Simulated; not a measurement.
## Two states of NiF₂

```
F Ni
1.0
     4.65972    0.00000    0.00000
     0.00000    4.65972    0.00000
     0.00000    0.00000    3.09025
F Ni
4 2
Direct
  0.30369 0.30369 0.00000
  0.19631 0.80369 0.50000
  0.69631 0.69631 0.00000
  0.80369 0.19631 0.50000
  0.00000 0.00000 0.00000
  0.50000 0.50000 0.50000
```

Method: r2SCAN, with U_eff = 1.81 eV on Ni d (all-electron-ortho-atomic projectors); PAW, plane waves to 500 eV, 5×5×8 Γ-centred mesh, fermi-dirac occupations (width 0.1 eV), atoms fixed.

State A: Ni5 up, Ni6 down (collinear spin). State B: Ni5 up, Ni6 up (collinear spin).

Which state is lower, and how do they differ?

State A is lower by 7.3 meV an atom at zero smearing.

| state | free energy (meV/atom) | largest moment in a small sphere (μB) | net moment (μB/cell) | gap on mesh (eV) | pressure (GPa) | largest force (eV/Å) |
| --- | --- | --- | --- | --- | --- | --- |
| A | 0.0 | 1.74 | 0.00 | 4.43 | -0.9 | 0.02 |
| B | 7.3 | 1.76 | 4.00 | 3.87 | -0.6 | 0.00 |

Origin: a database entry at a rescaled volume. Caveats: gaps of Fe, Co and Ni magnets come out low on these datasets; an odd or shifted mesh can miss the band edges, so this level's true gap may be smaller.

Cost: of two timed runs behind this (inputs of 6 atoms), the shorter took 65 s of wall time and the longer 84 s, on one thread (processor not recorded). The program was a development build.
